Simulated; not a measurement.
**ZrO₂: do energies and stresses tell the same story?**

Level of theory: DFT PBE, scalar-relativistic, plane waves, PAW.

Cutoff 420 eV; k points 8×8×8 on the computed 6-atom cell (Γ-centred); Gaussian smearing, width 0.02 eV; no spin polarisation.

Relaxed cell: I4_1/amd, a = 4.031 Å, b = 4.031 Å, c = 10.760 Å, α = 90.00°, β = 90.00°, γ = 90.00°, 6 atoms in the primitive cell. This form isn't the usual stable structure of the compound.

Energies at zero smearing and pressures from the stress tensor, at volumes with shape and atoms relaxed:
```csv
V (Å³/atom),E − E(first) (meV/atom),P (GPa)
12.823,0.00,26.74
13.260,-62.06,18.89
13.698,-103.69,11.82
14.135,-127.13,5.50
14.572,-134.45,0.00
15.009,-127.79,-4.77
15.446,-109.05,-8.88
16.029,-68.13,-13.46
```

Task: Check P = −dE/dV between neighbouring volumes, and get the bulk modulus from the pressures alone.

Result: With 1 eV/Å³ = 160.2 GPa:
```tsv
middle V (Å³/atom)	−ΔE/ΔV (GPa)	mean P (GPa)
13.042	22.744	22.813
13.479	15.260	15.352
13.916	8.588	8.658
14.353	2.684	2.751
14.790	-2.439	-2.382
15.228	-6.871	-6.824
15.738	-11.246	-11.168
```

The two differ by 0.09 GPa at most. The mean of two end pressures misses the average over a step by about ΔV² P″/12, up to 0.07 GPa here; with that taken off 0.02 GPa remains. Around V = 14.572 Å³/atom, the two neighbours give B = −V ΔP/ΔV = 14.572 × 10.27 / 0.874 = 171.1 GPa, against B0 = 169.2 GPa from the Birch–Murnaghan fit of the energies.

Wall times with 6 atoms in the input, where recorded: PBE fixed-volume relaxation (7 runs), 37 to 70 s each; PBE cell relaxation, 62 s; PBE single point, 92 s. They ran on one thread of Arm Neoverse V1. Launch command: `dft run input.yaml --threads 1 --pin off --max-ram 2560MiB --backend cpu --events-out ev --progress --plain --runs-dir out`. The times give a sense of scale, and aren't a controlled comparison. The hosts were shared, and the program was a development build.
